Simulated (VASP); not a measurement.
# Mg3Si (Pmm2) in VASP: reference runs

How does Mg3Si come out in PBEsol? The cell is run as given and disturbed.

All numbers are computed with VASP 6.6.1; they aren't measurements. Logs are shortened: lines on timing, memory, paths and dates and some standing lists are left out, and cuts for length are marked.

## 1. The structure

It takes space group Pmm2 (No. 25, orthorhombic). Conventional cell: a = 3.127 Å, b = 4.935 Å, c = 5.196 Å, α = 90.00°, β = 90.00°, γ = 90.00°. Si (site symmetry mm2) has 10 Mg at 2.98 to 3.05 Å and 2 Si at 3.13 Å as nearest neighbours. Mg (site symmetry mm2) has 10 Mg at 2.97 to 3.13 Å and 2 Si at 2.98 Å as nearest neighbours. Mg (site symmetry mm2) is surrounded by 8 Mg at 2.97 to 3.13 Å and 4 Si at 3.04 Å. Around Mg (site symmetry mm2) lie 4 Si at 3.02 to 3.05 Å and 8 Mg at 3.04 to 3.13 Å.

The cell comes from a database or a generator and needn't be the stable form of this composition.

## 2. Single point, PBEsol

Input file INCAR:

```
  PREC = Accurate
  ENCUT = 520
  EDIFF = 1E-7
  ISMEAR = -1
  SIGMA = 0.05
  LREAL = False
  LASPH = True
  NELM = 60
  ALGO = Normal
  ISIF = 2
  LWAVE = False
  LCHARG = False
  GGA = PS
  NBANDS = 13
```

Input file KPOINTS:

```
regular mesh
0
Gamma
  9 6 5
```

Input file POSCAR:

```
Mg3Si
1.0
    3.1272510000      0.0000000000      0.0000000000
    0.0000000000      4.9351920000      0.0000000000
    0.0000000000      0.0000000000      5.1963370000
Si Mg
1 3
Direct
    0.5000000000      0.0000000000      0.1643670000
    0.5000000000      0.5000000000      0.8413820000
    0.0000000000      0.5000000000      0.3264760000
    0.0000000000      0.0000000000      0.6677750000
```

Potentials or basis: VASP PAW PBE potentials, release 64 (Si, Mg).

Started as:

```sh
$ cat potpaw_PBE.64/Si/POTCAR potpaw_PBE.64/Mg/POTCAR > POTCAR
$ mpirun -np 1 vasp_std > vasp.out
```

OUTCAR:

```text
PREC = Accurate
   ENCUT = 520
   EDIFF = 1E-7
   ISMEAR = -1
   LREAL = False
   LASPH = True
   NELM = 60
   ISIF = 2
   GGA = PS

 ion  position               nearest neighbor table
   1  0.500  0.000  0.164-   2 2.98   2 2.98   4 3.02   4 3.02   3 3.04   3 3.04   3 3.04   3 3.04
                             4 3.05   4 3.05
   2  0.500  0.500  0.841-   3 2.97   3 2.97   1 2.98   1 2.98   4 3.06   4 3.06   4 3.06   4 3.06
                             3 3.10   3 3.10
   3  0.000  0.500  0.326-   2 2.97   2 2.97   4 3.04   4 3.04   1 3.04   1 3.04   1 3.04   1 3.04
                             2 3.10   2 3.10
   4  0.000  0.000  0.668-   1 3.02   1 3.02   3 3.04   3 3.04   1 3.05   1 3.05   2 3.06   2 3.06
                             2 3.06   2 3.06

  LATTYP: Found a simple orthorhombic cell.
 ALAT       =     3.1272510000
 B/A-ratio  =     1.5781246852
 C/A-ratio  =     1.6616309340

  Lattice vectors:

 A1 = (   3.1272510000,   0.0000000000,   0.0000000000)
 A2 = (   0.0000000000,   4.9351920000,   0.0000000000)
 A3 = (   0.0000000000,   0.0000000000,   5.1963370000)

Analysis of symmetry for initial positions (statically):
=====================================================================
 Subroutine PRICEL returns:
 Original cell was already a primitive cell.

 Routine SETGRP: Setting up the symmetry group for a
 simple orthorhombic supercell.

 Subroutine GETGRP returns: Found  4 space group operations
 (whereof  4 operations were pure point group operations)
 out of a pool of  8 trial point group operations.

The static configuration has the point symmetry C_2v.

Analysis of symmetry for dynamics (positions and initial velocities):
=====================================================================
 Subroutine PRICEL returns:
 Original cell was already a primitive cell.

 Routine SETGRP: Setting up the symmetry group for a
 simple orthorhombic supercell.

 Subroutine GETGRP returns: Found  4 space group operations
 (whereof  4 operations were pure point group operations)
 out of a pool of  8 trial point group operations.

The dynamic configuration has the point symmetry C_2v.

 Subroutine INISYM returns: Found  4 space group operations
 (whereof  4 operations are pure point group operations),
 and found     1 'primitive' translations

----------------------------------------------------------------------------------------

                                     Primitive cell

  volume of cell :      80.1981

  direct lattice vectors                    reciprocal lattice vectors
     3.127251000  0.000000000  0.000000000     0.319769664  0.000000000  0.000000000
     0.000000000  4.935192000  0.000000000     0.000000000  0.202626362  0.000000000
     0.000000000  0.000000000  5.196337000     0.000000000  0.000000000  0.192443254

  length of vectors
     3.127251000  4.935192000  5.196337000     0.319769664  0.202626362  0.192443254

  position of ions in fractional coordinates (direct lattice)
     0.500000000  0.000000000  0.164367000
     0.500000000  0.500000000  0.841382000
     0.000000000  0.500000000  0.326476000
     0.000000000  0.000000000  0.667775000

  ion indices of the primitive-cell ions
   primitive index   ion index
                 1           1
                 2           2
                 3           3
                 4           4

----------------------------------------------------------------------------------------

 KPOINTS: regular mesh

Automatic generation of k-mesh.
 Grid dimensions read from file:
 generate k-points for:    9    6    5

 Generating k-lattice:

  Cartesian coordinates                     Fractional coordinates (reciprocal lattice)
     0.035529963  0.000000000  0.000000000     0.111111111  0.000000000  0.000000000
     0.000000000  0.033771060  0.000000000     0.000000000  0.166666667  0.000000000
     0.000000000  0.000000000  0.038488651     0.000000000  0.000000000  0.200000000

  Length of vectors
     0.035529963  0.033771060  0.038488651

  Shift w.r.t. Gamma in fractional coordinates (k-lattice)
     0.000000000  0.000000000  0.000000000

 Subroutine IBZKPT returns following result:
 ===========================================

 Found     60 irreducible k-points:

 Following reciprocal coordinates:
            Coordinates               Weight
  0.000000  0.000000  0.000000      1.000000
  0.111111  0.000000  0.000000      2.000000
  0.222222  0.000000  0.000000      2.000000
  0.333333  0.000000  0.000000      2.000000
  0.444444  0.000000  0.000000      2.000000
  0.000000  0.166667  0.000000      2.000000
[... 16 lines left out ...]
  0.222222  0.000000  0.200000      4.000000
  0.333333  0.000000  0.200000      4.000000
 [... further k-points ...]
   k-points           NKPTS =     60   k-points in BZ     NKDIM =     60   number of bands    NBANDS=     13
   number of dos      NEDOS =    301   number of ions     NIONS =      4
   total plane-waves  NPLWV =  38400
   dimension x,y,z NGX =    24 NGY =   40 NGZ =   40
   dimension x,y,z NGXF=    48 NGYF=   80 NGZF=   80
   ions per type =               1   3
   NGX,Y,Z   is equivalent  to a cutoff of  12.76, 13.47, 12.80 a.u.
   NGXF,Y,Z  is equivalent  to a cutoff of  25.52, 26.95, 25.59 a.u.
 SYSTEM =  unknown system
   PREC   = accura    normal or accurate (medium, high low for compatibility)
   ISTART =      0    job   : 0-new  1-cont  2-samecut
   ICHARG =      2    charge: 1-file 2-atom 10-const
   ISPIN  =      1    spin polarized calculation?
   LNONCOLLINEAR =      F non collinear calculations
   LSORBIT =      F    spin-orbit coupling
   LASPH  =      T    aspherical Exc in radial PAW
   ENCUT  =  520.0 eV  38.22 Ry    6.18 a.u.   5.81  9.18  9.66*2*pi/ulx,y,z
   NELM   =     60;   NELMIN=  2; NELMDL= -5     # of ELM steps
   EDIFF  = 0.1E-06   stopping-criterion for ELM
   LREAL  =      F    real-space projection
   EDIFFG = 0.1E-05   stopping-criterion for IOM
   NSW    =      0    number of steps for IOM
   IBRION =     -1    ionic relax: 0-MD 1-quasi-New 2-CG
   NFREE  =      0    steps in history (QN), initial steepest desc. (CG)
   ISIF   =      2    stress and relaxation
   ISYM   =      2    0-nonsym 1-usesym 2-fastsym
   POTIM  = 0.5000    time-step for ionic-motion
   TEBEG  =    0.0;   TEEND  =   0.0 temperature during run
   PSTRESS=    0.0 pullay stress
   NELECT =      10.0000    total number of electrons
   NUPDOWN=      -1.0000    fix difference up-down
   EMIN   =  10.00;   EMAX   =-10.00  energy-range for DOS
   EFERMI =   0.00;   METHOD = LEGACY
   ISMEAR =    -1;   SIGMA  =   0.05  broadening in eV -4-tet -1-fermi 0-gaus
   EFERMI_NEDOS =   21; number of points for ismear=-14 and -15
   IALGO  =     38    algorithm
   IMIX   =      4    mixing-type and parameters
     AMIX     =   0.40;   BMIX     =  1.00
     AMIX_MAG =   1.60;   BMIX_MAG =  1.00
  volume/ion in A,a.u.               =      20.05       135.30
  Fermi-wavevector in a.u.,A,eV,Ry     =   0.817875  1.545559  9.101197  0.668919
  Thomas-Fermi vector in A             =   1.928401
   LORBIT       =      0    0 simple, 1 ext, 2 COOP (PROOUT), +10 PAW based schemes
   GGA     = PS    functional components
   LHFCALC =     F    Hartree Fock is set to
   AEXX    =    0.0000 exact exchange contribution
   IVDW    =     0    specifies the selected vdW correction
   LEPSILON=     F    determine dielectric tensor
   LRPA    =     F    only Hartree local field effects (RPA)
 non-spin polarized calculation
  energy-cutoff  :      520.00
  volume of cell :       80.20
 maximum number of plane-waves:      2174
 NGX is ok and might be reduce to    24
   NGX = 11   NGY = 19   NGZ = 19

 number of electron      10.0000000 magnetization

 Free energy of the ion-electron system (eV)
  ---------------------------------------------------
  ext. energy  EPLUGINS =         0.00000000
  ---------------------------------------------------
  free energy    TOTEN  =       -10.58859762 eV

  energy without entropy =      -10.57129284  energy(sigma->0) =      -10.57994523

 E-fermi :   4.0733     XC(G=0):  -9.2009

 val. band max:        4.0657733911   @ k =   0.0000   0.1667   0.2000
 cond. band min:       4.0745697003   @ k =   0.2222   0.3333   0.0000
 fundamental gap:      0.0087963091
 Fermi energy:         4.0733022693

 k-point     1 :       0.0000    0.0000    0.0000
  band No.  band energies     occupation
      1      -5.3759      2.00000
      2       0.0774      2.00000
      3       0.7149      2.00000
      4       1.0198      2.00000
      5       2.3576      2.00000
      6       6.0277      0.00000
      7       6.7582      0.00000
      8       7.0818      0.00000
      9       7.4642      0.00000
     10       8.0361      0.00000
     11      10.8003      0.00000
     12      13.4405      0.00000
     13      14.4101      0.00000

 k-point     2 :       0.1111    0.0000    0.0000
  band No.  band energies     occupation
      1      -5.1978      2.00000
      2       0.2549      2.00000
      3       0.8841      2.00000
      4       1.1843      2.00000
      5       2.5360      2.00000
      6       6.0397      0.00000
      7       6.1790      0.00000
      8       6.9151      0.00000
      9       7.2556      0.00000
     10       7.8293      0.00000
     11      11.3673      0.00000
     12      12.2324      0.00000
     13      12.5278      0.00000

 k-point     3 :       0.2222    0.0000    0.0000
  band No.  band energies     occupation
      1      -4.6698      2.00000
      2       0.7682      2.00000
      3       1.3853      2.00000
      4       1.6722      2.00000
      5       3.0557      2.00000
      6       3.6941      1.99898
      7       6.5956      0.00000
      8       7.3014      0.00000
      9       7.7216      0.00000
     10       7.7687      0.00000
     11       9.3719      0.00000
     12      10.1240      0.00000
     13      10.2627      0.00000

 k-point     4 :       0.3333    0.0000    0.0000
  band No.  band energies     occupation
      1      -3.8220      2.00000
      2       1.1026      2.00000
      3       2.0713      2.00000
      4       2.1967      2.00000
      5       2.4535      2.00000
      6       3.9024      1.93648
      7       6.3458      0.00000
      8       6.8372      0.00000
      9       7.0570      0.00000
     10       8.3050      0.00000
     11       8.3425      0.00000
     12       8.8452      0.00000
     13       9.4314      0.00000

 k-point     5 :       0.4444    0.0000    0.0000
  band No.  band energies     occupation
      1      -2.8199      2.00000
      2      -0.3133      2.00000
      3       3.0468      2.00000
      4       3.1325      2.00000
      5       3.3572      2.00000
      6       4.5133      0.00030
      7       4.9626      0.00000
      8       5.6231      0.00000
      9       5.8312      0.00000
     10       7.4813      0.00000
     11       8.9226      0.00000
     12       9.5500      0.00000
     13       9.9230      0.00000
[... 257 lines left out ...]
 k-point    22 :       0.1111    0.0000    0.2000
  band No.  band energies     occupation
      1      -5.0609      2.00000
      2      -0.9713      2.00000
      3       1.3314      2.00000
      4       1.7099      2.00000
      5       3.4120      2.00000
      6       4.9231      0.00000
      7       5.6062      0.00000
      8       6.3203      0.00000
      9       8.9394      0.00000
     10       9.3273      0.00000
     11      10.5912      0.00000
     12      12.1300      0.00000
     13      12.7167      0.00000

 k-point    23 :       0.2222    0.0000    0.2000
  band No.  band energies     occupation
      1      -4.5364      2.00000
      2      -0.4392      2.00000
      3       1.8170      2.00000
      4       2.1964      2.00000
      5       3.7551      1.99656
      6       3.9677      1.78413
      7       5.4117      0.00000
      8       6.0797      0.00000
      9       8.0130      0.00000
     10       9.1738      0.00000
     11       9.5295      0.00000
     12      10.5297      0.00000
     13      11.1750      0.00000

 k-point    24 :       0.3333    0.0000    0.2000
  band No.  band energies     occupation
      1      -3.6957      2.00000
      2       0.3937      2.00000
      3       1.5718      2.00000
      4       2.5917      2.00000
      5       3.1502      2.00000
      6       4.6263      0.00003
      7       5.4442      0.00000
      8       6.1373      0.00000
      9       7.2388      0.00000
     10       7.9470      0.00000
     11       8.2437      0.00000
     12       9.8699      0.00000
     13      10.5496      0.00000

 [... further k-points ...]

------------------------ aborting loop because EDIFF is reached ----------------------------------------

  FORCE on cell =-STRESS in cart. coord.  units (eV):
  Direction    XX          YY          ZZ          XY          YZ          ZX
  --------------------------------------------------------------------------------------
  -------------------------------------------------------------------------------------
  Total       -0.7532744     -0.7356450     -0.3177479      0.0000000      0.0000000      0.0000000
  in kB      -15.0487239    -14.6965291     -6.3478865      0.0000000      0.0000000      0.0000000
  external PRESSURE =     -12.0310465 kB  Pullay stress =       0.0000000 kB

 VOLUME and BASIS-vectors are now :
 -----------------------------------------------------------------------------
  energy-cutoff  :      520.00
  volume of cell :       80.20
      direct lattice vectors                 reciprocal lattice vectors
     3.127251000  0.000000000  0.000000000     0.319769664  0.000000000  0.000000000
     0.000000000  4.935192000  0.000000000     0.000000000  0.202626362  0.000000000
     0.000000000  0.000000000  5.196337000     0.000000000  0.000000000  0.192443254

 POSITION                                       TOTAL-FORCE (eV/Angst)
 -----------------------------------------------------------------------------------
      1.56363      0.00000      0.85411         0.000000      0.000000     -0.022274
      1.56363      2.46760      4.37210         0.000000      0.000000     -0.004143
      0.00000      2.46760      1.69648         0.000000      0.000000     -0.007624
      0.00000      0.00000      3.46998         0.000000      0.000000      0.034041
 -----------------------------------------------------------------------------------
    total drift:                               -0.000000      0.000000      0.000321

  FREE ENERGIE OF THE ION-ELECTRON SYSTEM (eV)
  ---------------------------------------------------
  free  energy   TOTEN  =       -10.5885976238 eV

  energy  without entropy=      -10.5712928352  energy(sigma->0) =      -10.57994523
```

Wall time 46 s (1 thread of Intel Xeon Platinum 8488C (Sapphire Rapids), shared host); peak memory 0.21 GiB.

Results:

| Quantity | Value |
| --- | --- |
| Free energy | -10.5886 eV |
| Pressure | -1.2 GPa |
| Largest force | 0.034 eV/Å |
| Band gap on the k mesh | none (metal or under the smearing width) |

Forces in eV/Å, atoms in the order of the input:
```
Si   0.000  0.000 -0.022
Mg   0.000  0.000 -0.004
Mg   0.000  0.000 -0.008
Mg   0.000  0.000  0.034
```

Stress tensor (GPa, compression positive):
```
-1.50  0.00  0.00
 0.00 -1.47  0.00
 0.00  0.00 -0.63
```

Caveat: the PAW data sets were made with another functional, which shifts forces and pressure a little.

[end of part 1 of 2]
